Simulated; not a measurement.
## Calculated coordination and ¹⁷O quadrupole coupling for NaTiSi₂O₆

Cell: a refined structure from the COD, ions relaxed with PBE at fixed cell.

Space group C2/c (No. 15); a = 9.7020, b = 8.8798, c = 5.3045 Å, β = 106.83°.

| site | Wyckoff | site symmetry | x | y | z |
| --- | --- | --- | --- | --- | --- |
| Na | 4e | 2 | 0.5000 | 0.8012 | 0.7500 |
| Ti | 4e | 2 | 0.5000 | 0.4116 | 0.7500 |
| Si | 8f | 1 | 0.2959 | 0.0921 | 0.7441 |
| O9 | 8f | 1 | 0.1199 | 0.0851 | 0.6505 |
| O13 | 8f | 1 | 0.3650 | 0.2572 | 0.8111 |
| O17 | 8f | 1 | 0.3558 | 0.0099 | 0.5167 |

One atom of each set is listed; the run and its k-mesh use a cell of 20 atoms with edges of 6.58, 6.58, 5.30 Å.

The numbers come from a DFT calculation (PBE, plane waves and PAW, scalar-relativistic, collinear spin, 420 eV cutoff, Γ-centred 5×5×7 k-points, Fermi–Dirac smearing 0.05 eV). Start moments as typed (μB): 1 on each Ti, none on the rest.

Q(¹⁷O) = -25.58 mb.

(1) Rank these O sites by |C_Q|, smallest first.
A. O13: 1 Si at 1.61 Å, 1 Ti at 1.99 Å, angle 148°; also 1 Na at 2.37 Å
B. O9: 1 Si at 1.64 Å, 2 Ti at 2.09–2.11 Å; also 1 Na at 2.38 Å
C. O17: 2 Si at 1.65–1.66 Å, angle 140°; also 2 Na at 2.43–2.81 Å

## Answers

(1) B (3.22 MHz, η = 0.52), A (3.79 MHz, η = 0.11), C (5.64 MHz, η = 0.15).

At O9 V_zz points along its shortest bond, to Si (within 10°). At O13 V_zz points along the shorter of its two bonds, to Si (within 8°). At O17 V_zz runs parallel to the line that joins its two neighbours (within 2°). Like point charges on the first shell alone (each adding as 1/d³) would give the same order, so the shape of the shell goes a long way to explain it.

At this cell the principal stresses reach 5 GPa in size with PBE, which can matter for small gradients. With a gap of 0.16 eV under a smearing of 0.05 eV the band edges are partly filled, so small gradients can hang on the smearing and the k-mesh. All moments are parallel here, as the start or the cell imposes; many such compounds order antiparallel, where fields and spin densities carried over to other atoms largely cancel. The magnetic order is the one that the run reached from its start moments, not necessarily the measured one.

The run behind this (20 atoms in its input) needed 3.5 min of wall time on 4 threads of Intel Xeon Platinum 8375C (Ice Lake), with a peak memory of 2 GiB. Launch command: `dft run input.yaml --threads 4 --pin off --max-ram 8192MiB --backend cpu --events-out ev --progress --plain --runs-dir out`. The host was shared with other jobs. The program was a development build.
